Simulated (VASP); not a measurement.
# NbH2 (Fm-3m) in VASP: a series of runs

The runs below take NbH2 through single point, relaxation of cell and atoms, with PBE.

Everything below comes from runs of VASP 6.6.1. Logs are shortened: lines on timing, memory, paths and dates and some standing lists are left out, and cuts for length are marked.

**1. Starting point**

The structure is cubic, space group Fm-3m (No. 225). Conventional cell: a = 4.560 Å, b = 4.560 Å, c = 4.560 Å, α = 90.00°, β = 90.00°, γ = 90.00°. Around Nb (site symmetry m-3m) lie 8 H at 1.97 Å. H (site symmetry -43m) has 4 Nb at 1.97 Å as nearest neighbours.

**2. Single point, PBE**

The input, INCAR:

```
SYSTEM = NbH2
PREC = Accurate ; ENCUT = 520
EDIFF = 1E-6 ; ISMEAR = 0
SIGMA = 0.1 ; LREAL = .FALSE.
LASPH = .TRUE. ; NELM = 100
ALGO = Normal ; ISIF = 2
LWAVE = .FALSE. ; LCHARG = .FALSE.
GGA = PE ; NBANDS = 14
```

The input, KPOINTS:

```
Automatic mesh
0
G
  16 16 16
  0 0 0
```

The input, POSCAR:

```
NbH2
1.0
    0.0000000000      2.2799277287      2.2799277287
    2.2799277287      0.0000000000      2.2799277287
    2.2799277287      2.2799277287      0.0000000000
Nb H
1 2
Direct
    0.0000000000      0.0000000000      0.0000000000
    0.2500000000      0.2500000000      0.2500000000
    0.7500000000      0.7500000000      0.7500000000
```

Potentials or basis: VASP PAW PBE potentials, release 64 (Nb_sv, H).

Started as:

```
$ cat potpaw_PBE.64/Nb_sv/POTCAR potpaw_PBE.64/H/POTCAR > POTCAR
$ mpirun -np 1 vasp_std > vasp.out
```

OUTCAR:

```text
SYSTEM = NbH2
   PREC = Accurate
   ENCUT = 520
   EDIFF = 1E-6
   ISMEAR = 0
   LREAL = .FALSE.
   LASPH = .TRUE.
   NELM = 100
   ISIF = 2
   GGA = PE

 ion  position               nearest neighbor table
   1  0.000  0.000  0.000-
   2  0.250  0.250  0.250-
   3  0.750  0.750  0.750-

  LATTYP: Found a face centered cubic cell.
 ALAT       =     4.5598554574

  Lattice vectors:

 A1 = (   0.0000000000,   2.2799277287,   2.2799277287)
 A2 = (   2.2799277287,   0.0000000000,   2.2799277287)
 A3 = (   2.2799277287,   2.2799277287,   0.0000000000)

Analysis of symmetry for initial positions (statically):
=====================================================================
 Subroutine PRICEL returns:
 Original cell was already a primitive cell.

 Routine SETGRP: Setting up the symmetry group for a
 face centered cubic supercell.

 Subroutine GETGRP returns: Found 48 space group operations
 (whereof 48 operations were pure point group operations)
 out of a pool of 48 trial point group operations.

The static configuration has the point symmetry O_h .

Analysis of symmetry for dynamics (positions and initial velocities):
=====================================================================
 Subroutine PRICEL returns:
 Original cell was already a primitive cell.

 Routine SETGRP: Setting up the symmetry group for a
 face centered cubic supercell.

 Subroutine GETGRP returns: Found 48 space group operations
 (whereof 48 operations were pure point group operations)
 out of a pool of 48 trial point group operations.

The dynamic configuration has the point symmetry O_h .

 Subroutine INISYM returns: Found 48 space group operations
 (whereof 48 operations are pure point group operations),
 and found     1 'primitive' translations

----------------------------------------------------------------------------------------

                                     Primitive cell

  volume of cell :      23.7024

  direct lattice vectors                    reciprocal lattice vectors
     0.000000000  2.279927729  2.279927729    -0.219305197  0.219305197  0.219305197
     2.279927729  0.000000000  2.279927729     0.219305197 -0.219305197  0.219305197
     2.279927729  2.279927729  0.000000000     0.219305197  0.219305197 -0.219305197

  length of vectors
     3.224304715  3.224304715  3.224304715     0.379847744  0.379847744  0.379847744

  position of ions in fractional coordinates (direct lattice)
     0.000000000  0.000000000  0.000000000
     0.250000000  0.250000000  0.250000000
     0.750000000  0.750000000  0.750000000

  ion indices of the primitive-cell ions
   primitive index   ion index
                 1           1
                 2           2
                 3           3

----------------------------------------------------------------------------------------

 KPOINTS: Automatic mesh

Automatic generation of k-mesh.
 Grid dimensions read from file:
 generate k-points for:   16   16   16

 Generating k-lattice:

  Cartesian coordinates                     Fractional coordinates (reciprocal lattice)
    -0.013706575  0.013706575  0.013706575     0.062500000  0.000000000  0.000000000
     0.013706575 -0.013706575  0.013706575     0.000000000  0.062500000  0.000000000
     0.013706575  0.013706575 -0.013706575     0.000000000  0.000000000  0.062500000

  Length of vectors
     0.023740484  0.023740484  0.023740484

  Shift w.r.t. Gamma in fractional coordinates (k-lattice)
     0.000000000  0.000000000  0.000000000

 Subroutine IBZKPT returns following result:
 ===========================================

 Found    145 irreducible k-points:

 Following reciprocal coordinates:
            Coordinates               Weight
  0.000000  0.000000  0.000000      1.000000
  0.062500  0.000000  0.000000      8.000000
  0.125000  0.000000  0.000000      8.000000
  0.187500  0.000000  0.000000      8.000000
  0.250000  0.000000  0.000000      8.000000
  0.312500  0.000000  0.000000      8.000000
[... 16 lines left out ...]
 -0.125000  0.062500  0.000000     24.000000
 -0.062500  0.062500  0.000000     12.000000
 [... further k-points ...]
   k-points           NKPTS =    145   k-points in BZ     NKDIM =    145   number of bands    NBANDS=     14
   number of dos      NEDOS =    301   number of ions     NIONS =      3
   total plane-waves  NPLWV =  13824
   dimension x,y,z NGX =    24 NGY =   24 NGZ =   24
   dimension x,y,z NGXF=    48 NGYF=   48 NGZF=   48
   ions per type =               1   2
   NGX,Y,Z   is equivalent  to a cutoff of  12.37, 12.37, 12.37 a.u.
   NGXF,Y,Z  is equivalent  to a cutoff of  24.75, 24.75, 24.75 a.u.
 SYSTEM =  NbH2
   PREC   = accura    normal or accurate (medium, high low for compatibility)
   ISTART =      0    job   : 0-new  1-cont  2-samecut
   ICHARG =      2    charge: 1-file 2-atom 10-const
   ISPIN  =      1    spin polarized calculation?
   LNONCOLLINEAR =      F non collinear calculations
   LSORBIT =      F    spin-orbit coupling
   LASPH  =      T    aspherical Exc in radial PAW
   ENCUT  =  520.0 eV  38.22 Ry    6.18 a.u.   6.00  6.00  6.00*2*pi/ulx,y,z
   NELM   =    100;   NELMIN=  2; NELMDL= -5     # of ELM steps
   EDIFF  = 0.1E-05   stopping-criterion for ELM
   LREAL  =      F    real-space projection
   EDIFFG = 0.1E-04   stopping-criterion for IOM
   NSW    =      0    number of steps for IOM
   IBRION =     -1    ionic relax: 0-MD 1-quasi-New 2-CG
   NFREE  =      0    steps in history (QN), initial steepest desc. (CG)
   ISIF   =      2    stress and relaxation
   ISYM   =      2    0-nonsym 1-usesym 2-fastsym
   POTIM  = 0.5000    time-step for ionic-motion
   TEBEG  =    0.0;   TEEND  =   0.0 temperature during run
   PSTRESS=    0.0 pullay stress
   NELECT =      15.0000    total number of electrons
   NUPDOWN=      -1.0000    fix difference up-down
   EMIN   =  10.00;   EMAX   =-10.00  energy-range for DOS
   EFERMI =   0.00;   METHOD = LEGACY
   ISMEAR =     0;   SIGMA  =   0.10  broadening in eV -4-tet -1-fermi 0-gaus
   EFERMI_NEDOS =   21; number of points for ismear=-14 and -15
   IALGO  =     38    algorithm
   IMIX   =      4    mixing-type and parameters
     AMIX     =   0.40;   BMIX     =  1.00
     AMIX_MAG =   1.60;   BMIX_MAG =  1.00
  volume/ion in A,a.u.               =       7.90        53.32
  Fermi-wavevector in a.u.,A,eV,Ry     =   1.405532  2.656071 26.878597  1.975521
  Thomas-Fermi vector in A             =   2.527984
   LORBIT       =      0    0 simple, 1 ext, 2 COOP (PROOUT), +10 PAW based schemes
   GGA     = PE    functional components
   LHFCALC =     F    Hartree Fock is set to
   AEXX    =    0.0000 exact exchange contribution
   IVDW    =     0    specifies the selected vdW correction
   LEPSILON=     F    determine dielectric tensor
   LRPA    =     F    only Hartree local field effects (RPA)
 non-spin polarized calculation
 Gauss-broadening in eV      SIGMA  =   0.10
  energy-cutoff  :      520.00
  volume of cell :       23.70
 maximum number of plane-waves:       652
   NGX = 11   NGY = 11   NGZ = 11

 number of electron      15.0000000 magnetization

 Free energy of the ion-electron system (eV)
  ---------------------------------------------------
  ext. energy  EPLUGINS =         0.00000000
  ---------------------------------------------------
  free energy    TOTEN  =       -17.72561942 eV

  energy without entropy =      -17.72107967  energy(sigma->0) =      -17.72334954

 E-fermi :  10.0143     XC(G=0): -12.0309

 val. band max:       10.0008113267   @ k =  -0.2500   0.2500   0.0625
 cond. band min:      10.0236172128   @ k =   0.2500   0.1875   0.0625
 fundamental gap:      0.0228058861
 Fermi energy:        10.0143495666

 k-point     1 :       0.0000    0.0000    0.0000
  band No.  band energies     occupation
      1     -45.4426      2.00000
      2     -21.2106      2.00000
      3     -21.2106      2.00000
      4     -21.2106      2.00000
      5      -0.7215      2.00000
      6       8.6492      2.00000
      7       8.6492      2.00000
      8       8.6492      2.00000
      9       8.7584      2.00000
     10      11.2514      0.00000
     11      11.2514      0.00000
     12      22.1959      0.00000
     13      23.3732      0.00000
     14      23.3732      0.00000

 k-point     2 :       0.0625    0.0000    0.0000
  band No.  band energies     occupation
      1     -45.4395      2.00000
      2     -21.2381      2.00000
      3     -21.2140      2.00000
      4     -21.2140      2.00000
      5      -0.6148      2.00000
      6       7.4731      2.00000
      7       8.7043      2.00000
      8       8.7043      2.00000
      9      10.0653      0.47101
     10      11.2048      0.00000
     11      11.2048      0.00000
     12      21.2040      0.00000
     13      23.5849      0.00000
     14      23.5849      0.00000

 k-point     3 :       0.1250    0.0000    0.0000
  band No.  band energies     occupation
      1     -45.4303      2.00000
      2     -21.3155      2.00000
      3     -21.2234      2.00000
      4     -21.2234      2.00000
      5      -0.3073      2.00000
      6       6.4108      2.00000
      7       8.8480      2.00000
      8       8.8480      2.00000
      9      11.1035      0.00000
     10      11.1035      0.00000
     11      11.5036      0.00000
     12      19.9830      0.00000
     13      24.1921      0.00000
     14      24.1921      0.00000
[... 324 lines left out ...]
 k-point    23 :      -0.1250    0.0625    0.0000
  band No.  band energies     occupation
      1     -45.4236      2.00000
      2     -21.3619      2.00000
      3     -21.2473      2.00000
      4     -21.2232      2.00000
      5      -0.0769      2.00000
      6       5.9132      2.00000
      7       8.9523      2.00000
      8       8.9591      2.00000
      9      10.8242      0.00000
     10      11.2605      0.00000
     11      12.2666      0.00000
     12      19.5634      0.00000
     13      23.9182      0.00000
     14      24.9308      0.00000

 k-point    24 :      -0.0625    0.0625    0.0000
  band No.  band energies     occupation
      1     -45.4343      2.00000
      2     -21.2769      2.00000
      3     -21.2286      2.00000
      4     -21.2153      2.00000
      5      -0.4400      2.00000
      6       6.7681      2.00000
      7       8.7860      2.00000
      8       8.8084      2.00000
      9      10.9722      0.00000
     10      11.0242      0.00000
     11      11.2477      0.00000
     12      20.4800      0.00000
     13      23.5722      0.00000
     14      24.0885      0.00000

 [... further k-points ...]

------------------------ aborting loop because EDIFF is reached ----------------------------------------

  FORCE on cell =-STRESS in cart. coord.  units (eV):
  Direction    XX          YY          ZZ          XY          YZ          ZX
  --------------------------------------------------------------------------------------
  -------------------------------------------------------------------------------------
  Total       -0.0672598     -0.0672598     -0.0672598      0.0000000     -0.0000000     -0.0000000
  in kB       -4.5464529     -4.5464529     -4.5464529      0.0000000     -0.0000000     -0.0000000
  external PRESSURE =      -4.5464529 kB  Pullay stress =       0.0000000 kB

 VOLUME and BASIS-vectors are now :
 -----------------------------------------------------------------------------
  energy-cutoff  :      520.00
  volume of cell :       23.70
      direct lattice vectors                 reciprocal lattice vectors
     0.000000000  2.279927729  2.279927729    -0.219305197  0.219305197  0.219305197
     2.279927729  0.000000000  2.279927729     0.219305197 -0.219305197  0.219305197
     2.279927729  2.279927729  0.000000000     0.219305197  0.219305197 -0.219305197

 POSITION                                       TOTAL-FORCE (eV/Angst)
 -----------------------------------------------------------------------------------
      0.00000      0.00000      0.00000        -0.000000     -0.000000     -0.000000
      1.13996      1.13996      1.13996        -0.000000     -0.000000     -0.000000
      3.41989      3.41989      3.41989         0.000000      0.000000      0.000000
 -----------------------------------------------------------------------------------
    total drift:                               -0.000000      0.000000      0.000000

  FREE ENERGIE OF THE ION-ELECTRON SYSTEM (eV)
  ---------------------------------------------------
  free  energy   TOTEN  =       -17.7256194181 eV

  energy  without entropy=      -17.7210796717  energy(sigma->0) =      -17.72334954
```

It took 22 s on 1 thread of Intel Xeon Platinum 8488C (Sapphire Rapids), shared host; peak memory 0.17 GiB.

Results:

```
Free energy            : -17.7256 eV
Pressure               : -0.5 GPa
Band gap on the k mesh : none (metal or under the smearing width)
```

**3. Relaxation of cell and atoms, PBE**

This run uses another cell than the first one, of 7.92 Å³/atom, 1.002 times its volume.

The input, INCAR:

```
SYSTEM = NbH2
PREC     = Accurate       ! precision mode
ENCUT    = 600            ! plane-wave cutoff, eV
EDIFF    = 1E-6           ! SCF threshold, eV
ISMEAR   = 0              ! smearing method
SIGMA    = 0.1            ! smearing width, eV
LREAL    = .False.        ! projectors in reciprocal space
LASPH    = .True.         ! aspherical terms in the spheres
NELM     = 100            ! most SCF steps
ALGO     = Normal         ! electronic algorithm
ISIF     = 3              ! what is computed and relaxed
LWAVE    = .False.        ! write WAVECAR
LCHARG   = .False.        ! write CHGCAR
GGA      = PE             ! functional
IBRION   = 2              ! ionic algorithm
NSW      = 100            ! ionic steps
EDIFFG   = -0.005         ! ionic threshold
```

The input, KPOINTS:

```
regular mesh
0
Gamma
  16 16 16
  0 0 0
```

The input, POSCAR:

```
NbH2
1.0
    0.0000000000      2.2815000000      2.2815000000
    2.2815000000      0.0000000000      2.2815000000
    2.2815000000      2.2815000000      0.0000000000
Nb H
1 2
Direct
    0.0000000000      0.0000000000      0.0000000000
    0.2500000000      0.2500000000      0.2500000000
    0.7500000000      0.7500000000      0.7500000000
```

Potentials or basis: VASP PAW PBE potentials, release 64 (Nb_sv, H).

Started as:

```
$ cat potpaw_PBE.64/Nb_sv/POTCAR potpaw_PBE.64/H/POTCAR > POTCAR
$ mpirun -np 1 vasp_std > vasp.out
```

It took 68 s on 1 thread of Intel Xeon Platinum 8488C (Sapphire Rapids), shared host; peak memory 0.2 GiB.

Results (log left out):

```
Free energy                            : -17.7269 eV
Relaxed volume                         : 7.88 Å³/atom
Relaxed cell                           : a = 3.222 Å, b = 3.222 Å, c = 3.222 Å, α = 60.00°, β = 60.00°, γ = 60.00°
Space group after relaxing (to 0.05 Å) : Fm-3m (No. 225)
Energy gained by relaxing              : 0.1 meV/atom
Ionic steps                            : 3
Pressure after relaxing                : 0.0 GPa
Band gap on the k mesh                 : none (metal or under the smearing width)
```

The path:
| step | energy change (eV) | largest force (eV/Å) | pressure (GPa) | volume (Å³) |
| --- | --- | --- | --- | --- |
| 1 | 0.0000 | 0.0000 | -0.74 | 23.75 |
| 2 | -0.0002 | 0.0000 | 0.20 | 23.63 |
| 3 | -0.0002 | 0.0000 | 0.03 | 23.65 |

Final structure:
```
CELL_PARAMETERS angstrom
0.00000 2.27834 2.27834
2.27834 0.00000 2.27834
2.27834 2.27834 0.00000
ATOMIC_POSITIONS crystal
Nb 0.00000 0.00000 0.00000
H 0.25000 0.25000 0.25000
H 0.75000 0.75000 0.75000
```

Levels at points of the mesh, in eV from the Fermi level:
```
           k point  band 4  band 5  band 6  band 7  band 8  band 9  band 10  band 11
(0.00, 0.00, 0.00)  -31.22  -10.75   -1.37   -1.37   -1.37   -1.26     1.24     1.24
(0.50, 0.00, 0.00)  -31.31   -8.45   -5.02   -1.22   -1.22    2.61     2.61     5.06
(0.50, 0.50, 0.00)  -31.45   -7.59   -5.10   -4.36    2.78    2.85     2.85     7.13
```

**4. Single point, PBE**

The input, INCAR:

```
SYSTEM = NbH2
ALGO     = Normal         ! electronic algorithm
EDIFF    = 1E-6           ! SCF threshold, eV
ENCUT    = 520            ! plane-wave cutoff, eV
GGA      = PE             ! functional
ISIF     = 2              ! what is computed and relaxed
ISMEAR   = 0              ! smearing method
LASPH    = .True.         ! aspherical terms in the spheres
LCHARG   = .False.        ! write CHGCAR
LREAL    = .False.        ! projectors in reciprocal space
LWAVE    = .False.        ! write WAVECAR
NBANDS   = 14             ! bands
NELM     = 100            ! most SCF steps
PREC     = Accurate       ! precision mode
SIGMA    = 0.1            ! smearing width, eV
```

The input, KPOINTS:

```
k-points
0
Gamma
  16 16 16
  0 0 0
```

The input, POSCAR:

```
NbH2
1.0
    0.0000000000      2.2799277287      2.2799277287
    2.2799277287      0.0000000000      2.2799277287
    2.2799277287      2.2799277287      0.0000000000
Nb H
1 2
Direct
    0.0000000000      0.0000000000      0.0000000000
    0.2500000000      0.2500000000      0.2500000000
    0.7500000000      0.7500000000      0.7500000000
```

Started as:

```
$ cat potpaw_PBE.64/Nb_sv/POTCAR potpaw_PBE.64/H/POTCAR > POTCAR
$ mpirun -np 1 vasp_std > vasp.out
```

It took 21 s on 1 thread of Intel Xeon Platinum 8488C (Sapphire Rapids), shared host; peak memory 0.17 GiB.

The run converged. Its results:

```yaml
Free_energy: -17.7256 eV
Pressure: -0.5 GPa
Band_gap_on_the_k_mesh: none (metal or under the smearing width)
```

Levels at points of the mesh, in eV from the Fermi level:
```tsv
k point	band 6	band 7	band 8	band 9	band 10	band 11
(0.00, 0.00, 0.00)	-1.37	-1.37	-1.37	-1.26	1.24	1.24
(0.50, 0.00, 0.00)	-5.02	-1.22	-1.22	2.61	2.61	5.06
(0.50, 0.50, 0.00)	-5.10	-4.35	2.77	2.85	2.85	7.12
```
